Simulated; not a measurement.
# AlCu: what symmetry allows forces and stress to be

```yaml
crystal:
  lattice:
    - [3.02446, 0.00000, 0.02380]
    - [0.00000, 3.06618, 0.00000]
    - [0.02380, 0.00000, 3.01798]
  atoms:
    - { symbol: Al, position: [0.00000, 0.98999, 0.00000] }
    - { symbol: Cu, position: [0.50000, 0.51001, 0.50000] }
```

Theory: DFT PBEsol, scalar-relativistic, plane waves, PAW.

Cutoff 420 eV; k points 12×12×12 on the computed 2-atom cell (Γ-centred); Gaussian smearing, width 0.10 eV; no spin polarisation.

This distorted cell has space group P2, with 2 operations.

Problem. Without a calculation: in which directions can each atom feel a force?

Solution. A force must be left unchanged by every operation that keeps its atom in place, so it lies in the space that those operations leave fixed. Atoms that the group maps onto each other feel forces of one size.
```csv
atom,site symmetry,operations at the site,equivalent to atom,allowed force (Cartesian)
Al1,2,2,1,"along (0.00, 1.00, 0.00)"
Cu2,2,2,2,"along (0.00, 1.00, 0.00)"
```

That leaves 2 independent force components of 6, tied by 1 condition that the forces sum to zero, so 1 remains. A relaxation in this cell that keeps the symmetry moves the atoms in these directions alone.

Problem. And the stress tensor?

Solution. It must be invariant under the point group, which leaves 4 independent components: yz, xy vanish.

Problem. Do the computed values obey this?

Solution. Yes. Forces (eV/Å):
```
Al1  0.000  0.191  0.000
Cu2  0.000 -0.191  0.000
```

Stress (GPa, compression positive, xx yy zz yz xz xy): -8.19 -8.71 -8.14 0.00 -0.57 0.00. The program imposes the same operations on density, forces and stress, so this confirms the analysis and is no independent test of the calculation.

Timing: the PBEsol single point behind this (2 atoms in its input) needed 20 s (wall time) on one thread (processor not recorded). The program was a development build.
